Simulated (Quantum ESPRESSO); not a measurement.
# KNbO3: equation of state with PBE

Crystal: KNbO3.

```
Nb K O
1.0
     3.99600    0.00000    0.00000
     0.00000    3.99600    0.00000
     0.00000    0.00000    4.06300
Nb K O
1 1 3
Direct
  0.50000 0.50000 0.50000
  0.00000 0.00000 0.01800
  0.00000 0.50000 0.54000
  0.50000 0.00000 0.54000
  0.50000 0.50000 0.04400
```

Measurements of this composition are mostly on another form, of space group No. 38.

| Property | Result |
| --- | --- |
| Program | Quantum ESPRESSO 7.5 |
| Task | equation of state |
| Functional | PBE |
| Potentials or basis | SSSP 1.3 efficiency PBE |
| Cutoff | 816 eV |
| Density cutoff | 6531 eV |
| k mesh | 7 × 7 × 7 |
| Occupations | fermi-dirac, width 0.05 eV |
| Spin | no spin polarisation |
| Mixing beta | 0.5 |
| Most SCF iterations | 120 |
| SCF threshold | 1e-09 Ry |

The equilibrium volume is 13.25 Å³/atom. The bulk modulus at fixed shape and positions is 170 GPa. The pressure derivative of the bulk modulus is 4.5.

Energy against volume, from the lowest point:
```tsv
volume (Å³/atom)	energy (meV/atom)
12.197	51.54
12.457	28.15
12.716	12.26
12.976	3.11
13.235	0.00
13.495	2.33
13.754	9.52
```

All runs of the series together: 8.1 min on 1 thread of Intel(R) Xeon(R) Platinum 8559C (Emerald Rapids) (shared host).

Caveat: the cell was scaled at fixed shape and fractional positions, which overstates the stiffness of a crystal with free parameters, most of all of layers and chains.
